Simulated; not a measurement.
A trial structure of NbN was built thus: random cell by space group and Wyckoff sites (P6/mmm, No. 191). The dimensions are guesses.

```cif
data_structure
_symmetry_space_group_name_H-M 'P6/mmm'
_symmetry_Int_Tables_number 191
_cell_length_a 4.6062
_cell_length_b 4.6062
_cell_length_c 5.1908
_cell_angle_alpha 90.000
_cell_angle_beta 90.000
_cell_angle_gamma 120.000
_cell_volume 95.38
loop_
_atom_site_label
_atom_site_type_symbol
_atom_site_symmetry_multiplicity
_atom_site_Wyckoff_symbol
_atom_site_fract_x
_atom_site_fract_y
_atom_site_fract_z
_atom_site_occupancy
Nb1 Nb 2 e 0.00000 0.00000 0.16687 1
Nb2 Nb 1 b 0.00000 0.00000 0.50000 1
N1 N 3 f 0.50000 0.00000 0.00000 1
```

Computed with DFT PBE, scalar-relativistic, plane waves, PAW. Cutoff 420 eV, Gaussian smearing, Γ-centred meshes. Cell and atoms relax first on a coarse mesh and then on a finer one. In between, the cell is made exact in the group found at 0.06 Å. In metals the finer mesh still leaves noise of several meV/atom or more. The steps can't lower the symmetry of their start. No spin polarisation.

A guess keeps its type if space group and coordination stay and the shape of the cell changes little (axis ratios within about 15 %, angles within 6°); the volume may change.

Task: Does it keep its structure type, or change into something else?

Result: It doesn't keep its type. The symmetry stays P6/mmm (No. 191). The volume per atom shrinks by 3.3 %, from 15.9 to 15.4 Å³. The shortest distance goes from 1.73 Å (Nb–Nb) to 1.89 Å (N–N). The ratio c/a of the conventional cell changes by a factor of 1.74. Counting neighbours within 15 % of an atom's shortest distance, the start has N 8, Nb 2 and the end N 4, Nb 2/8. In detail, at the end around Nb on a site of symmetry 6mm lie 6 N at 2.28 Å and 2 Nb at 2.45–2.54 Å; Nb on a site of symmetry 6/mmm has 2 Nb at 2.45 Å; around N lie 4 N at 1.89 Å and 4 Nb at 2.28 Å.

```cif
data_structure
_symmetry_space_group_name_H-M 'P6/mmm'
_symmetry_Int_Tables_number 191
_cell_length_a 3.7849
_cell_length_b 3.7849
_cell_length_c 7.4358
_cell_angle_alpha 90.000
_cell_angle_beta 90.000
_cell_angle_gamma 120.000
_cell_volume 92.25
loop_
_atom_site_label
_atom_site_type_symbol
_atom_site_symmetry_multiplicity
_atom_site_Wyckoff_symbol
_atom_site_fract_x
_atom_site_fract_y
_atom_site_fract_z
_atom_site_occupancy
Nb1 Nb 2 e 0.00000 0.00000 0.17057 1
Nb2 Nb 1 b 0.00000 0.00000 0.50000 1
N1 N 3 f 0.50000 0.00000 0.00000 1
```

The last run used a 12×12×6 mesh (in the run's order of axes) for its 6-atom cell and Gaussian smearing of 0.10 eV. Symmetry constrained the relaxation, so the result can be a saddle point. Another cell of NbN relaxed alike, in P6_3/mmc (a cell as deposited in COD), lies 2.66 eV/atom lower, so this cell isn't the stable form at this level.

In counts of neighbours, a slash parts the counts of unlike sites.

Wall time of the runs, where recorded: PBE single point (2 runs, 6 atoms), 5.9 to 22 s each; PBE cell relaxation (3 runs, 4 to 6 atoms), 52 s to 1.7 min each. They ran on one thread of Arm Neoverse V1. Launch command: `dft run input.yaml --threads 1 --pin off --max-ram 2560MiB --backend cpu --events-out ev --progress --plain --runs-dir out`. The times give a sense of scale, and aren't a controlled comparison. The hosts were shared, so the times are rough. The program was a development build.
